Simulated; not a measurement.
The system is AlP.

```
CELL_PARAMETERS angstrom
3.86348 0.00000 0.00000
-1.93174 3.34587 0.00000
0.00000 0.00000 6.34144
ATOMIC_POSITIONS crystal
P 0.66667 0.33333 0.87493
P 0.33333 0.66667 0.37493
Al 0.66667 0.33333 0.50007
Al 0.33333 0.66667 0.00007
```

Measurements of this composition are mostly on another form, of space group No. 216.

Base run:

* Program: an electronic-structure code
* Functional: PBE
* Potentials or basis: all-electron LAPW, scalar-relativistic
* Cutoff: 195 eV (chosen from the basis error)
* Basis error allowed: 0.002 eV/atom
* k mesh: 8 × 8 × 4
* Occupations: fermi-dirac, width 0.05 eV
* Spin: no spin polarisation

Its results: band gap on the k mesh 1.95 eV, indirect (least direct gap 2.41 eV); pressure 1.6 GPa.

Question: The run is repeated on the same cell with these changes: functional from PBE to PBEsol. What comes out?

Answer: Band gap on the k mesh 1.83 eV, indirect (least direct gap 2.32 eV); pressure -0.2 GPa.

PBEsol binds more tightly than PBE, so the same cell stands under less pressure.

Wall time of the runs with 4 atoms in the input: PBE band structure, 18 s; PBEsol band structure, 19 s. They ran on 2 threads of Intel Xeon at 2.7 GHz. Each time covers all that its run computed. The hosts were shared, so the times are rough. The program was a development build.
